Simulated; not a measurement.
## WTe2: strain energy, fitted

WTe2, P6_3/mmc, a = 3.500 Å, c = 13.745 Å. This isn't the usual stable structure of the compound. The program: PBE+D3(BJ), PAW, 420 eV, Γ-centred 9×9×2 mesh on 6 atoms, Gaussian smearing 0.02 eV; no spin polarisation. Series: biaxial strain in the a-b plane, c and atoms relaxed; x is the strain in per cent. y is the free energy over the unstrained cell, V0 = 24.303 Å³/atom.

```
x (%) y (meV/atom)
 -3.0         23.48
 -2.0         10.16
 -1.0          2.47
  0.0          0.00
  1.0             ?
  2.0          9.35
  3.0         20.60
```

Fit y = c2 x² + c3 x³ to the other rows, turn c2 into a modulus, and predict the missing energy.

Least squares on the rows shown. y = 2.4471 x² − 0.053096 x³. In eV per unit strain² c2 is 24.47; M is the biaxial modulus (E = M V0 ε²): 24.47 × 160.2 / (24.303) = 161 GPa. At x = 1.0 the fit asked for gives 2.39 meV/atom. The run gave 2.39 meV/atom, the same to the digits shown.

In 1 of the 7 runs an atom lies near a switch of its D3 coefficient C6 between reference coordination numbers, so the dispersion energy changes steeply there and can bend the curve. Spin–orbit coupling is left out, which can shift energies with elements as heavy as these.

Timing: 14 of the runs behind this (inputs of 6 atoms) needed 5 to 38 s of wall time each (median 26 s), on one thread of Intel Xeon 6975P-C (Granite Rapids). For example: PBE+D3(BJ) single point, 5 s; PBE+D3(BJ) cell relaxation (6 runs), 26 to 38 s each. This isn't a like-for-like benchmark. The hosts were shared, so the times are rough. The program was a development build.
